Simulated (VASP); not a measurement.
# NbP (I4_1md) in VASP: a series of runs, part 2 of 2

VASP 6.6.1. The steps go on from the part before.

### 3 Electric field gradients, LDA

INCAR reads:

```
SYSTEM = NbP
ALGO = Fast
EDIFF = 1E-7
ENCUT = 520
ISIF = 2
ISMEAR = -1
LASPH = .True.
LCHARG = .False.
LEFG = .True.
LREAL = .False.
LWAVE = .False.
NELM = 80
PREC = Accurate
SIGMA = 0.02
```

KPOINTS reads:

```
k-points
0
Gamma
  9 9 9
  0 0 0
```

POSCAR reads:

```
NbP
1.0
   -1.6749232544      1.6749232544      5.7401081759
    1.6749232544     -1.6749232544      5.7401081759
    1.6749232544      1.6749232544     -5.7401081759
Nb P
2 2
Direct
    0.7498808000      0.7498808000      0.0000000000
    0.4998808000      0.9998808000      0.5000000000
    0.3327477700      0.3327477700      0.0000000000
    0.0827477800      0.5827477800      0.5000000000
```

Potentials or basis: VASP PAW LDA potentials, release 64 (Nb_sv, P).

Started as:

```
$ cat potpaw_LDA.64/Nb_sv/POTCAR potpaw_LDA.64/P/POTCAR > POTCAR
$ mpirun -np 1 vasp_std > vasp.out
```

OUTCAR:

```text
SYSTEM = NbP
   EDIFF = 1E-7
   ENCUT = 520
   ISIF = 2
   ISMEAR = -1
   LASPH = .True.
   LREAL = .False.
   NELM = 80
   PREC = Accurate

 ion  position               nearest neighbor table
   1  0.750  0.750  0.000-   4 2.55   4 2.55   3 2.55   3 2.55   3 2.55   3 2.55
   2  0.500  1.000  0.500-   3 2.55   3 2.55   4 2.55   4 2.55   4 2.55   4 2.55
   3  0.333  0.333  0.000-   2 2.55   2 2.55   1 2.55   1 2.55   1 2.55   1 2.55
   4  0.083  0.583  0.500-   1 2.55   1 2.55   2 2.55   2 2.55   2 2.55   2 2.55

  LATTYP: Found a body centered tetragonal cell.
 ALAT       =     3.3498465088
 C/A-ratio  =     3.4270872775

  Lattice vectors:

 A1 = (  -1.6749232544,   1.6749232544,   5.7401081759)
 A2 = (   1.6749232544,  -1.6749232544,   5.7401081759)
 A3 = (   1.6749232544,   1.6749232544,  -5.7401081759)

Analysis of symmetry for initial positions (statically):
=====================================================================
 Subroutine PRICEL returns:
 Original cell was already a primitive cell.

 Routine SETGRP: Setting up the symmetry group for a
 body centered tetragonal supercell.

 Subroutine GETGRP returns: Found  8 space group operations
 (whereof  4 operations were pure point group operations)
 out of a pool of 16 trial point group operations.

The static configuration has the point symmetry C_2v.
 The point group associated with its full space group is C_4v.

Analysis of symmetry for dynamics (positions and initial velocities):
=====================================================================
 Subroutine PRICEL returns:
 Original cell was already a primitive cell.

 Routine SETGRP: Setting up the symmetry group for a
 body centered tetragonal supercell.

 Subroutine GETGRP returns: Found  8 space group operations
 (whereof  4 operations were pure point group operations)
 out of a pool of 16 trial point group operations.

The dynamic configuration has the point symmetry C_2v.
 The point group associated with its full space group is C_4v.

 Subroutine INISYM returns: Found  8 space group operations
 (whereof  4 operations are pure point group operations),
 and found     1 'primitive' translations

----------------------------------------------------------------------------------------

                                     Primitive cell

  volume of cell :      64.4125

  direct lattice vectors                    reciprocal lattice vectors
    -1.674923254  1.674923254  5.740108176     0.000000000  0.298521140  0.087106372
     1.674923254 -1.674923254  5.740108176     0.298521140  0.000000000  0.087106372
     1.674923254  1.674923254 -5.740108176     0.298521140  0.298521140  0.000000000

  length of vectors
     6.209635874  6.209635874  6.209635874     0.310970081  0.310970081  0.422172645

  position of ions in fractional coordinates (direct lattice)
     0.749880800  0.749880800  0.000000000
     0.499880800  0.999880800  0.500000000
     0.332747770  0.332747770  0.000000000
     0.082747780  0.582747780  0.500000000

  ion indices of the primitive-cell ions
   primitive index   ion index
                 1           1
                 2           2
[... 92 lines left out ...]
   IMIX   =      4    mixing-type and parameters
     AMIX     =   0.40;   BMIX     =  1.00
     AMIX_MAG =   1.60;   BMIX_MAG =  1.00
  volume/ion in A,a.u.               =      16.10       108.67
  Fermi-wavevector in a.u.,A,eV,Ry     =   1.348504  2.548304 24.741706  1.818464
  Thomas-Fermi vector in A             =   2.476168
   LORBIT       =      0    0 simple, 1 ext, 2 COOP (PROOUT), +10 PAW based schemes
   GGA     = CA    functional components
   LHFCALC =     F    Hartree Fock is set to
   AEXX    =    0.0000 exact exchange contribution
   IVDW    =     0    specifies the selected vdW correction
   LEPSILON=     F    determine dielectric tensor
   LRPA    =     F    only Hartree local field effects (RPA)
 non-spin polarized calculation
 RMM-DIIS sequential band-by-band and
  energy-cutoff  :      520.00
  volume of cell :       64.41
 maximum number of plane-waves:      1751
 NGX is ok and might be reduce to    48
   NGX = 23   NGY = 23   NGZ = 23

 number of electron      35.9999999 magnetization

 Free energy of the ion-electron system (eV)
  ---------------------------------------------------
  ext. energy  EPLUGINS =         0.00000000
  ---------------------------------------------------
  free energy    TOTEN  =       -38.93066143 eV

  energy without entropy =      -38.92948723  energy(sigma->0) =      -38.93007433

 E-fermi :  10.4410     XC(G=0): -12.1520

 val. band max:       10.4404434850   @ k =  -0.1111   0.4444   0.1111
 cond. band min:      10.4731197393   @ k =  -0.1111  -0.4444   0.1111
 fundamental gap:      0.0326762542
 Fermi energy:        10.4410269990

 k-point     1 :       0.0000    0.0000    0.0000
  band No.  band energies     occupation
      1     -44.2066      2.00000
      2     -44.1687      2.00000
      3     -20.6398      2.00000
      4     -20.4415      2.00000
      5     -20.4415      2.00000
      6     -20.2937      2.00000
[... 589 lines left out ...]
     21      13.5282      0.00000
     22      14.2434      0.00000

 [... further k-points ...]

------------------------ aborting loop because EDIFF is reached ----------------------------------------

  FORCE on cell =-STRESS in cart. coord.  units (eV):
  Direction    XX          YY          ZZ          XY          YZ          ZX
  --------------------------------------------------------------------------------------
  -------------------------------------------------------------------------------------
  Total       -3.8491133     -3.8491133     -3.7073435      0.0000000      0.0000000      0.0000000
  in kB      -95.7417559    -95.7417559    -92.2154131      0.0000000      0.0000000      0.0000000
  external PRESSURE =     -94.5663083 kB  Pullay stress =       0.0000000 kB

 VOLUME and BASIS-vectors are now :
 -----------------------------------------------------------------------------
  energy-cutoff  :      520.00
  volume of cell :       64.41
      direct lattice vectors                 reciprocal lattice vectors
    -1.674923254  1.674923254  5.740108176     0.000000000  0.298521140  0.087106372
     1.674923254 -1.674923254  5.740108176     0.298521140  0.000000000  0.087106372
     1.674923254  1.674923254 -5.740108176     0.298521140  0.298521140  0.000000000

 POSITION                                       TOTAL-FORCE (eV/Angst)
 -----------------------------------------------------------------------------------
      0.00000      0.00000      8.60879        -0.000000      0.000000      0.008265
      1.67492      0.00000      5.73874         0.000000     -0.000000      0.008265
      0.00000      0.00000      3.82002         0.000000      0.000000     -0.008265
      1.67492      0.00000      0.94996         0.000000      0.000000     -0.008265
 -----------------------------------------------------------------------------------
    total drift:                               -0.000000     -0.000000     -0.000273

  FREE ENERGIE OF THE ION-ELECTRON SYSTEM (eV)
  ---------------------------------------------------
  free  energy   TOTEN  =       -38.9306614255 eV

  energy  without entropy=      -38.9294872304  energy(sigma->0) =      -38.93007433

 Electric field gradients (V/A^2)
---------------------------------------------------------------------
 ion       V_xx      V_yy      V_zz      V_xy      V_xz      V_yz
---------------------------------------------------------------------
   1     -19.145     9.243     9.902    -0.001    -0.000    -0.000
   2       9.243   -19.145     9.902    -0.001    -0.000    -0.000
   3     -10.106    -2.362    12.468     0.000     0.000     0.000
   4      -2.362   -10.106    12.468     0.000     0.000     0.000
---------------------------------------------------------------------

 Electric field gradients after diagonalization (V/A^2)
 (convention: |V_zz| > |V_xx| > |V_yy|)
----------------------------------------------------------------------
 ion       V_xx      V_yy      V_zz     asymmetry (V_yy - V_xx)/ V_zz
----------------------------------------------------------------------
   1       9.902     9.243   -19.145       0.034
   2       9.902     9.243   -19.145       0.034
   3     -10.106    -2.362    12.468       0.621
   4     -10.106    -2.362    12.468       0.621
----------------------------------------------------------------------

           NMR quadrupolar parameters

 Cq : quadrupolar parameter    Cq=e*Q*V_zz/h
 eta: asymmetry parameters     (V_yy - V_xx)/ V_zz
 Q  : nuclear electric quadrupole moment in mb (millibarn)
----------------------------------------------------------------------
 ion       Cq(MHz)       eta       Q (mb)
----------------------------------------------------------------------
   1      -0.046       0.034       1.000
   2      -0.046       0.034       1.000
   3       0.030       0.621       1.000
   4       0.030       0.621       1.000
----------------------------------------------------------------------
```

Wall time 12 min (1 thread of Intel Xeon Platinum 8375C at 2.90GHz (Ice Lake), shared host); peak memory 0.31 GiB.

What came out:

| Property | Result |
| --- | --- |
| Free energy | -38.9307 eV |
| Pressure | -9.5 GPa |
| Largest force | 0.008 eV/Å |
| Band gap on the k mesh | none (metal or under the smearing width) |

Forces on the atoms (eV/Å):
```
Nb   0.000  0.000  0.008
Nb   0.000  0.000  0.008
P    0.000  0.000 -0.008
P    0.000  0.000 -0.008
```

Levels at points of the mesh, in eV from the Fermi level:
```csv
k point,band 15,band 16,band 17,band 18,band 19,band 20,band 21,band 22
"(0.00, 0.00, 0.00)",-2.16,-1.75,-1.37,-1.37,0.79,1.56,3.05,3.33
```

Electric field gradients, principal values (V/Å²):
```
atom     Vxx      Vyy      Vzz
1 Nb   9.243    9.902  -19.145
2 Nb   9.243    9.902  -19.145
 3 P  -2.362  -10.106   12.468
 4 P  -2.362  -10.106   12.468
```

### 4 Electric field gradients, PBEsol

Edit INCAR of step 3 so:

```diff
@@ -3,3 +3,4 @@
 EDIFF = 1E-7
-ENCUT = 520
+ENCUT = 200
+GGA = PS
 ISIF = 2
```

KPOINTS is that of step 3.

POSCAR is that of step 3.

Potentials or basis: VASP PAW PBE potentials, release 64 (Nb_sv, P).

Started as:

```
$ cat potpaw_PBE.64/Nb_sv/POTCAR potpaw_PBE.64/P/POTCAR > POTCAR
$ mpirun -np 1 vasp_std > vasp.out
```

OUTCAR:

```text
SYSTEM = NbP
   EDIFF = 1E-7
   ENCUT = 200
   GGA = PS
   ISIF = 2
   ISMEAR = -1
   LASPH = .True.
   LREAL = .False.
   NELM = 80
   PREC = Accurate

 ion  position               nearest neighbor table
   1  0.750  0.750  0.000-   4 2.55   4 2.55   3 2.55   3 2.55   3 2.55   3 2.55
   2  0.500  1.000  0.500-   3 2.55   3 2.55   4 2.55   4 2.55   4 2.55   4 2.55
   3  0.333  0.333  0.000-   2 2.55   2 2.55   1 2.55   1 2.55   1 2.55   1 2.55
   4  0.083  0.583  0.500-   1 2.55   1 2.55   2 2.55   2 2.55   2 2.55   2 2.55

  LATTYP: Found a body centered tetragonal cell.
 ALAT       =     3.3498465088
 C/A-ratio  =     3.4270872775

  Lattice vectors:

 A1 = (  -1.6749232544,   1.6749232544,   5.7401081759)
 A2 = (   1.6749232544,  -1.6749232544,   5.7401081759)
 A3 = (   1.6749232544,   1.6749232544,  -5.7401081759)

Analysis of symmetry for initial positions (statically):
=====================================================================
 Subroutine PRICEL returns:
 Original cell was already a primitive cell.

 Routine SETGRP: Setting up the symmetry group for a
 body centered tetragonal supercell.

 Subroutine GETGRP returns: Found  8 space group operations
 (whereof  4 operations were pure point group operations)
 out of a pool of 16 trial point group operations.

The static configuration has the point symmetry C_2v.
 The point group associated with its full space group is C_4v.

Analysis of symmetry for dynamics (positions and initial velocities):
=====================================================================
 Subroutine PRICEL returns:
 Original cell was already a primitive cell.

 Routine SETGRP: Setting up the symmetry group for a
 body centered tetragonal supercell.

 Subroutine GETGRP returns: Found  8 space group operations
 (whereof  4 operations were pure point group operations)
 out of a pool of 16 trial point group operations.

The dynamic configuration has the point symmetry C_2v.
 The point group associated with its full space group is C_4v.

 Subroutine INISYM returns: Found  8 space group operations
 (whereof  4 operations are pure point group operations),
 and found     1 'primitive' translations

----------------------------------------------------------------------------------------

                                     Primitive cell

  volume of cell :      64.4125

  direct lattice vectors                    reciprocal lattice vectors
    -1.674923254  1.674923254  5.740108176     0.000000000  0.298521140  0.087106372
     1.674923254 -1.674923254  5.740108176     0.298521140  0.000000000  0.087106372
     1.674923254  1.674923254 -5.740108176     0.298521140  0.298521140  0.000000000

  length of vectors
     6.209635874  6.209635874  6.209635874     0.310970081  0.310970081  0.422172645

  position of ions in fractional coordinates (direct lattice)
     0.749880800  0.749880800  0.000000000
     0.499880800  0.999880800  0.500000000
     0.332747770  0.332747770  0.000000000
     0.082747780  0.582747780  0.500000000

[... 93 lines left out ...]
   ISMEAR =    -1;   SIGMA  =   0.02  broadening in eV -4-tet -1-fermi 0-gaus
   EFERMI_NEDOS =   21; number of points for ismear=-14 and -15
   IALGO  =     68    algorithm
   IMIX   =      4    mixing-type and parameters
     AMIX     =   0.40;   BMIX     =  1.00
     AMIX_MAG =   1.60;   BMIX_MAG =  1.00
  volume/ion in A,a.u.               =      16.10       108.67
  Fermi-wavevector in a.u.,A,eV,Ry     =   1.348504  2.548304 24.741706  1.818464
  Thomas-Fermi vector in A             =   2.476168
   LORBIT       =      0    0 simple, 1 ext, 2 COOP (PROOUT), +10 PAW based schemes
   GGA     = PS    functional components
   LHFCALC =     F    Hartree Fock is set to
   AEXX    =    0.0000 exact exchange contribution
   IVDW    =     0    specifies the selected vdW correction
   LEPSILON=     F    determine dielectric tensor
   LRPA    =     F    only Hartree local field effects (RPA)
 non-spin polarized calculation
 RMM-DIIS sequential band-by-band and
  energy-cutoff  :      200.00
  volume of cell :       64.41
 maximum number of plane-waves:       428
 NGX is ok and might be reduce to    30
   NGX = 15   NGY = 15   NGZ = 15

 number of electron      36.0000013 magnetization

 Free energy of the ion-electron system (eV)
  ---------------------------------------------------
  ext. energy  EPLUGINS =         0.00000000
  ---------------------------------------------------
  free energy    TOTEN  =       -36.95379623 eV

  energy without entropy =      -36.95260799  energy(sigma->0) =      -36.95320211

 E-fermi :  10.7171     XC(G=0): -12.1031

 val. band max:       10.7114575961   @ k =  -0.1111  -0.4444   0.1111
 cond. band min:      10.7197614492   @ k =  -0.1111   0.4444   0.1111
 fundamental gap:      0.0083038531
 Fermi energy:        10.7170583219

 k-point     1 :       0.0000    0.0000    0.0000
  band No.  band energies     occupation
      1     -44.9091      2.00000
      2     -44.8737      2.00000
      3     -21.0432      2.00000
      4     -20.8860      2.00000
      5     -20.8860      2.00000
      6     -20.7425      2.00000
[... 589 lines left out ...]
     21      13.8516      0.00000
     22      13.9156      0.00000

 [... further k-points ...]

------------------------ aborting loop because EDIFF is reached ----------------------------------------

  FORCE on cell =-STRESS in cart. coord.  units (eV):
  Direction    XX          YY          ZZ          XY          YZ          ZX
  --------------------------------------------------------------------------------------
  -------------------------------------------------------------------------------------
  Total      -21.9364778    -21.9364778    -22.3188179      0.0000000      0.0000000      0.0000000
  in kB     -545.6417425   -545.6417425   -555.1519618      0.0000000      0.0000000      0.0000000
  external PRESSURE =    -548.8118156 kB  Pullay stress =       0.0000000 kB

 VOLUME and BASIS-vectors are now :
 -----------------------------------------------------------------------------
  energy-cutoff  :      200.00
  volume of cell :       64.41
      direct lattice vectors                 reciprocal lattice vectors
    -1.674923254  1.674923254  5.740108176     0.000000000  0.298521140  0.087106372
     1.674923254 -1.674923254  5.740108176     0.298521140  0.000000000  0.087106372
     1.674923254  1.674923254 -5.740108176     0.298521140  0.298521140  0.000000000

 POSITION                                       TOTAL-FORCE (eV/Angst)
 -----------------------------------------------------------------------------------
      0.00000      0.00000      8.60879        -0.000000      0.000000      0.026398
      1.67492      0.00000      5.73874         0.000000     -0.000000      0.026398
      0.00000      0.00000      3.82002        -0.000000      0.000000     -0.026398
      1.67492      0.00000      0.94996         0.000000     -0.000000     -0.026398
 -----------------------------------------------------------------------------------
    total drift:                               -0.000001     -0.000001      0.000030

  FREE ENERGIE OF THE ION-ELECTRON SYSTEM (eV)
  ---------------------------------------------------
  free  energy   TOTEN  =       -36.9537962259 eV

  energy  without entropy=      -36.9526079866  energy(sigma->0) =      -36.95320211

 Electric field gradients (V/A^2)
---------------------------------------------------------------------
 ion       V_xx      V_yy      V_zz      V_xy      V_xz      V_yz
---------------------------------------------------------------------
   1     -18.354     9.511     8.843    -0.001    -0.000    -0.000
   2       9.511   -18.354     8.843    -0.001    -0.000    -0.000
   3      -9.046    -2.193    11.239    -0.001     0.000     0.000
   4      -2.193    -9.046    11.239    -0.001     0.000     0.000
---------------------------------------------------------------------

 Electric field gradients after diagonalization (V/A^2)
 (convention: |V_zz| > |V_xx| > |V_yy|)
----------------------------------------------------------------------
 ion       V_xx      V_yy      V_zz     asymmetry (V_yy - V_xx)/ V_zz
----------------------------------------------------------------------
   1       9.511     8.843   -18.354       0.036
   2       9.511     8.843   -18.354       0.036
   3      -9.046    -2.193    11.239       0.610
   4      -9.046    -2.193    11.239       0.610
----------------------------------------------------------------------

           NMR quadrupolar parameters

 Cq : quadrupolar parameter    Cq=e*Q*V_zz/h
 eta: asymmetry parameters     (V_yy - V_xx)/ V_zz
 Q  : nuclear electric quadrupole moment in mb (millibarn)
----------------------------------------------------------------------
 ion       Cq(MHz)       eta       Q (mb)
----------------------------------------------------------------------
   1      -0.044       0.036       1.000
   2      -0.044       0.036       1.000
   3       0.027       0.610       1.000
   4       0.027       0.610       1.000
----------------------------------------------------------------------
```

It took 2.2 min on 1 thread of Intel Xeon Platinum 8375C at 2.90GHz (Ice Lake), shared host; peak memory 0.17 GiB.

The run converged, but a check on its numbers failed (symmetry, net force, bounds or a known fault of this set-up), so they aren't taken as properties of the crystal.

Caveat: the cutoff lies under the usual one of these potentials, so the numbers hold a large basis-set error; the pressure on the cell as given is tens of GPa; the PAW data sets were made with another functional, which shifts forces and pressure a little.
